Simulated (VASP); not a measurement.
# MgSe: relaxation of cell and atoms with revTPSS

MgSe:

```
Se Mg
1.0
     0.00000    2.96893    2.96893
     2.96893    0.00000    2.96893
     2.96893    2.96893    0.00000
Se Mg
1 1
Direct
  0.75000 0.75000 0.75000
  0.00000 0.00000 0.00000
```

The cell comes from a database or a generator and needn't be the stable form of this composition.

```
Program                : VASP 6.6.1
Task                   : relaxation of cell and atoms
Functional             : revTPSS
Potentials or basis    : VASP PAW PBE potentials, release 64 (Se, Mg)
Cutoff                 : 600 eV
k mesh                 : 8 × 8 × 8
Occupations            : gaussian, width 0.05 eV
Spin                   : no spin polarisation
Further INCAR settings : ALGO = Normal; EDIFF = 1e-06; IBRION = 2; EDIFFG = -0.005; NSW = 40; ISIF = 3
```

| Property | Result |
| --- | --- |
| Relaxed volume | 26.55 Å³/atom |
| Relaxed cell | a = 4.219 Å, b = 4.219 Å, c = 4.219 Å, α = 60.00°, β = 60.00°, γ = 60.00° |
| Space group after relaxing (to 0.05 Å) | F-43m (No. 216) |
| Energy gained by relaxing | 0.9 meV/atom |
| Ionic steps | 3 |
| Pressure after relaxing | 0.0 GPa |
| Band gap on the k mesh | 2.88 eV, direct |

Step by step:
| step | energy change (eV) | largest force (eV/Å) | pressure (GPa) | volume (Å³) |
| --- | --- | --- | --- | --- |
| 1 | 0.0000 | 0.0000 | 0.74 | 52.34 |
| 2 | -0.0016 | 0.0000 | -0.15 | 53.26 |
| 3 | -0.0017 | 0.0000 | 0.02 | 53.10 |

Final structure:
```yaml
crystal:
  lattice:
    - [0.00000, 2.98323, 2.98323]
    - [2.98323, 0.00000, 2.98323]
    - [2.98323, 2.98323, 0.00000]
  atoms:
    - { symbol: Se, position: [0.75000, 0.75000, 0.75000] }
    - { symbol: Mg, position: [0.00000, 0.00000, 0.00000] }
```

Levels at points of the mesh, in eV from the valence-band top:
| k point | band 2 | band 3 | band 4 | band 5 | band 6 | band 7 |
| --- | --- | --- | --- | --- | --- | --- |
| (0.00, 0.00, 0.00) | 0.00 | 0.00 | 0.00 | 2.88 | 7.45 | 7.45 |
| (0.50, 0.00, 0.00) | -3.20 | -0.36 | -0.36 | 4.53 | 7.20 | 7.20 |
| (0.50, 0.50, 0.00) | -2.91 | -1.10 | -1.10 | 3.50 | 5.17 | 10.97 |

Wall time 93 s on 1 thread of Intel(R) Xeon(R) 6975P-C (Granite Rapids) (shared host), peak memory 0.23 GiB.

Caveat: the PAW data sets were made with another functional, which shifts forces and pressure a little.
